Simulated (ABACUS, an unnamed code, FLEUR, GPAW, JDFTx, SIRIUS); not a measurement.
## One calculation of ScF3, 6 ways

```
Sc F
1.0
     4.01245    0.00000    0.00000
     0.00000    4.01245    0.00000
     0.00000    0.00000    4.01245
Sc F
1 3
Direct
  0.99737 0.99597 0.00862
  0.00060 0.00148 0.51843
  0.01268 0.51267 0.00044
  0.49794 0.00562 0.99442
```

Atoms were shifted at random by some hundredths of an Å from the given cell, which wasn't relaxed again for these runs.

Alike in all runs: task single point; functional PBEsol; k mesh 7 × 7 × 7; occupations fermi-dirac, width 0.05 eV; no spin polarisation; no spin-orbit coupling. Pressure is positive in compression and, in plane waves, holds the error of the finite cutoff.

| program and potentials | plane-wave cutoff (eV) | notes | pressure (GPa) | largest force (eV/Å) | energy over the undisturbed cell (meV/atom) |
| --- | --- | --- | --- | --- | --- |
| JDFTx, PseudoDojo-SR-PBEsol-0.4.1-standard with smoothed tails | 1143 | - | 0.72 | 0.703 | 10.71 |
| GPAW, PAW data sets generated for this functional | 800 | - | -0.14 | 0.746 | - |
| unnamed code, all-electron LAPW, scalar-relativistic | - | - | 0.97 | 0.709 | - |
| ABACUS, PseudoDojo NC SR 0.4.1 PBEsol standard, plane waves | 1143 | - | 0.72 | 0.702 | 10.71 |
| SIRIUS, PseudoDojo 0.4.1 PBEsol standard (scalar relativistic) | 1152 | - | 0.72 | 0.703 | - |
| FLEUR, all-electron, FLAPW | - | - | - | 0.705 | 10.68 |

Force on atom 3 (F), eV/Å:

```
                                        program and potentials       x       y      z
JDFTx, PseudoDojo-SR-PBEsol-0.4.1-standard with smoothed tails  -0.090  -0.684  0.135
             GPAW, PAW data sets generated for this functional  -0.087  -0.729  0.134
               unnamed, all-electron LAPW, scalar-relativistic  -0.089  -0.691  0.134
   ABACUS, PseudoDojo NC SR 0.4.1 PBEsol standard, plane waves  -0.090  -0.683  0.135
SIRIUS, PseudoDojo 0.4.1 PBEsol standard (scalar relativistic)  -0.090  -0.684  0.135
                                    FLEUR, all-electron, FLAPW  -0.089  -0.687  0.135
```

The pressure spans -0.14 (GPAW, PAW data sets generated for this functional) to 0.97 GPa (unnamed code, all-electron LAPW, scalar-relativistic), with all-electron results at 0.97.

The functional is the same throughout but for its coding, so the spread measures potentials, basis and numerics; runs on potential files found faulty are left out.

Wall times with 4 atoms in the input: PBEsol single point in the unnamed code, 3.4 min on 2 threads. The hosts were shared, so the times are rough. The unnamed code was a development build.
